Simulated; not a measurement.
Zn on an In site in In2O3, calculated

Level of theory: PBE, collinear spin where a state has unpaired electrons to hold, scalar-relativistic; plane waves to 420 eV (PAW set soft_2), k-mesh 2×2×2 shifted by half a step.

The relaxed host crystal (Kohn–Sham gap 0.96 eV over the whole zone):

```
In O
1.0
     2.78762    1.60943    4.91903
    -2.78762    1.60943    4.91903
     0.00000   -3.21886    4.91903
In O
4 6
Direct
  0.64280 0.64280 0.64280
  0.85720 0.85720 0.85720
  0.35720 0.35720 0.35720
  0.14280 0.14280 0.14280
  0.04657 0.75000 0.45343
  0.75000 0.45343 0.04657
  0.45343 0.04657 0.75000
  0.95343 0.25000 0.54657
  0.54657 0.95343 0.25000
  0.25000 0.54657 0.95343
```

Supercell of 40 atoms, rows of the matrix [[-1,1,1],[1,-1,1],[1,1,-1]] times the cell vectors; Zn on an In site at (0.643, 0.643, 0.643) in fractions of the cell above. Atoms are relaxed at the host's cell; charged cells sit in a uniform background.

Task: How does the lattice relax around the defect, and where do the electrons go?

Result: Distances from the Zn atom (Å), by shell of the perfect crystal:

| shell | perfect crystal | charge 0 | charge -1 |
| --- | --- | --- | --- |
| 3 O | 2.16 | 2.08 | 2.08 |
| 3 O | 2.29 | 2.30 | 2.38 |
| 1 In | 3.16 | 3.13 | 3.17 |
| 3 In | 3.30 | 3.25 | 3.25 |

```tsv
charge	moment of the cell (μB)	moment on Zn (μB)	gap of the cell on the mesh (eV)	carriers
0	1.00	0.06	0.00	in a band of the host or near its edge
-1	0.00	0.00	2.29	none in the bands
```

On this mesh the host's own supercell has a gap of 2.39 eV.

At charge 0 a carrier lies in a band of the host or at its edge (levels aligned by the semicore states), so it isn't shown to be bound to the defect (semilocal functionals spread carriers too far and can miss a bound one), and no level is taken from that state.

No formation energy is given for the neutral state, since the neutral cell holds a carrier in a band.

No transition between neighbouring charges can be given. Lowest charge for a Fermi level at mid gap: -1, at the conduction band bottom: -1 (among the charges 0, -1). With the Fermi level at the valence band top the state -1 costs 2.74 eV, and 2.26 eV with the Fermi level at mid gap, which lies 0.48 eV above the valence band top; atoms are taken from and to the elements' standard states.

Caveats: semilocal functionals make gaps too small, which shifts levels too; small supercell, so energies and levels can be off by tenths of an eV; the atoms kept the symmetry of the start, so a distorted state could lie lower.

Time and hardware: 6 of the runs behind this needed 2.4 s to 2.1 min of wall time each (median 24 s), on 8 threads of Arm Neoverse V2. For example: PBE single point (40 atoms), 2.4 s; PBE cell relaxation (10 atoms), 14 s; PBE relaxation (2 runs, 40 atoms), 35 to 89 s each; PBE phonon run, 2.1 min. Launch command: `dft run input.yaml --threads 8 --pin off --max-ram 16384MiB --backend cpu --events-out ev --progress --plain --runs-dir out`. The times give a sense of scale, and aren't a controlled comparison. The machines were shared, and the program was a development build.
